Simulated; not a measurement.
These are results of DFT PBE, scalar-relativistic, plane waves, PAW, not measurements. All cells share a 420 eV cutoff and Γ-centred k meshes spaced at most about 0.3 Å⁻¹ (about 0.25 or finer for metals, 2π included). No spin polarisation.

All energies are static (0 K, no zero-point motion).

Question: Which of these relaxed structures of Al₂Cu is the lowest in energy?
A.

```xyz
3
Lattice="-1.3911 1.3911 5.6892 1.3911 -1.3911 5.6892 1.3911 1.3911 -5.6892" Properties=species:S:1:pos:R:3 pbc="T T T"
Al    0.0000    0.0000    7.4480
Al    0.0000    0.0000    3.9304
Cu    0.0000    0.0000    0.0000
```

B.

```xyz
6
Lattice="2.7871 0.0000 0.0000 -1.3935 2.4137 0.0000 0.0000 0.0000 13.2398" Properties=species:S:1:pos:R:3 pbc="T T T"
Al    0.0000    1.6091    3.0195
Al    0.0000    1.6091    7.8393
Al    1.3935    0.8046    5.4005
Al    1.3935    0.8046   10.2203
Cu    0.0000    1.6091   12.2335
Cu    1.3935    0.8046    1.0062
```

C.

```xyz
3
Lattice="4.5177 0.0000 0.0000 -2.2588 3.9124 0.0000 0.0000 0.0000 2.6626" Properties=species:S:1:pos:R:3 pbc="T T T"
Al    0.0000    2.6083    1.3313
Al    2.2588    1.3041    1.3313
Cu    0.0000    0.0000    0.0000
```

D.

```xyz
6
Lattice="-2.2308 2.2308 6.3910 2.2308 -2.2308 6.3910 2.2308 2.2308 -6.3910" Properties=species:S:1:pos:R:3 pbc="T T T"
Al    0.0000    0.0000    2.4872
Al    0.0000    2.2308    5.6827
Al    0.0000    2.2308    0.7083
Al    0.0000    0.0000   10.2948
Cu    0.0000    0.0000    0.0000
Cu    0.0000    2.2308    3.1955
```

Answer: A. The next of these, B, lies 86 meV/atom higher. Forms: A I4/mmm; B P-3m1; C P6/mmm; D anatase type, I4_1/amd. Counting all near atoms (those within 1.25 times the shortest distance at each site; a plus sign parts nearer from farther groups): A has Al 12, Cu 12; B has Al 12, Cu 12; C has Al 11, Cu 14; D has Al 3+2, Cu 6. All come from invented guesses. The lowest form computed isn't among them: it has the fluorite type, space group Fm-3m (No. 225), 16.1 Å³/atom, is reached from a Materials Project cell (its symmetry changed) and lies 93 meV/atom below the best shown.

Cells relaxed within their symmetry can be saddle points. Some structure types and database cells were kept out of the candidates from the start, so a known form may be missing.
